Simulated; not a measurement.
NbRh: course of a relaxation

All numbers below come from DFT PBE, scalar-relativistic, plane waves, PAW. Settings: 420 eV cutoff, 14×14×12 k-mesh, Gaussian smearing of 0.10 eV, no spin polarisation.

What was changed in NbRu: Ru → Rh on all its sites, cell and atoms relaxed.

Input:

```yaml
crystal:
  lattice:
    - [2.8558492329, 0.0, 0.0]
    - [0.0, 2.8558492329, 0.0]
    - [0.0, 0.0, 3.8917447462]
  atoms:
    - { symbol: Nb, position: [0.0, 0.0, 0.0] }
    - { symbol: Rh, position: [0.5, 0.5, 0.5] }
basis:
  ecutwfc: 420
kpoints:
  mp_grid: { grid: [14, 14, 12] }
hamiltonian:
  xc: pbe
scf:
  occupations: { method: gaussian, width: 0.1 }
output:
  forces: true
  stress: true
  eigenvalues: true
relax:
  adjacent_minimum: "off"
  f_tol: 0.01
  max_steps: 60
  cell: { stress_tol: 0.1 }
```

F is the free energy. Steps run on the plane waves of an earlier cell, but the last one, and at times one on the way, on a freshly chosen basis, so a repeated geometry can differ a little in energy.

Steps:

| step | F − F(1) (eV) | largest force component (eV/Å) | V (Å³/atom) | P (GPa) |
| --- | --- | --- | --- | --- |
| 1 | 0.0000 | 0.000 | 15.870 | -0.03 |
| 2 | -0.0004 | 0.000 | 15.868 | 0.10 |
| 3 | -0.0005 | 0.000 | 15.876 | -0.04 |
| 4 | -0.0005 | 0.000 | 15.876 | -0.04 |

Relaxed structure:

```xyz
2
Lattice="2.8631 0.0000 0.0000 0.0000 2.8631 0.0000 0.0000 0.0000 3.8734" Properties=species:S:1:pos:R:3 pbc="T T T"
Nb    0.0000    0.0000    0.0000
Rh    1.4316    1.4316    1.9367
```

It takes space group P4/mmm (No. 123, tetragonal). Conventional cell: a = 2.863 Å, b = 2.863 Å, c = 3.873 Å, α = 90.00°, β = 90.00°, γ = 90.00°. Nb (site symmetry 4/mmm) has 8 Rh at 2.80 Å and 4 Nb at 2.86 Å as nearest neighbours. Rh (site symmetry 4/mmm) has 8 Nb at 2.80 Å and 4 Rh at 2.86 Å as nearest neighbours.

The run converged. The run took of the order of 21 core-seconds.